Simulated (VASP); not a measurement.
Crystal: Sb2Au.

```
Au Sb
1.0
     0.00000    3.32800    3.32800
     3.32800    0.00000    3.32800
     3.32800    3.32800    0.00000
Au Sb
1 2
Cartesian
  0.0000 0.0000 0.0000
  4.9920 4.9920 4.9920
  1.6640 1.6640 1.6640
```

```yaml
Program: VASP 6.6.1
Task: relaxation of cell and atoms
Functional: r2SCAN
Potentials_or_basis: VASP PAW PBE potentials, release 64 (Au, Sb)
Cutoff: 600 eV
k_mesh: 7 × 7 × 7
Occupations: gaussian, width 0.05 eV
Spin: no spin polarisation
```

At the start: pressure 7.7 GPa; volume 24.57 Å³/atom.

Problem. How do energy, volume and symmetry change on relaxing?

Solution. Over 3 steps the energy falls by 45.2 meV/atom and the volume is 26.64 Å³/atom (+8.4 %); space group Fm-3m (No. 225, to 0.05 Å).

Step by step:
```
step  energy change (eV)  largest force (eV/Å)  pressure (GPa)  volume (Å³)
   1              0.0000                0.0000            7.70        73.72
   2              0.0006                0.0000           -5.51        87.05
   3             -0.1355                0.0000           -0.09        79.91
```

Final structure:
```
CELL_PARAMETERS angstrom
0.00000 3.41870 3.41870
3.41870 0.00000 3.41870
3.41870 3.41870 0.00000
ATOMIC_POSITIONS crystal
Au 0.00000 0.00000 0.00000
Sb 0.75000 0.75000 0.75000
Sb 0.25000 0.25000 0.25000
```

Caveat: the PAW data sets were made with another functional, which shifts forces and pressure a little.

The r2SCAN cell relaxation behind this (3 atoms in its input) took 5.8 min of wall time on one MPI rank of Intel Xeon Platinum 8259CL (Skylake/Cascade Lake). The command was `mpirun -np 1 vasp_std > vasp.out`. The host was shared with other jobs, which can slow a run.
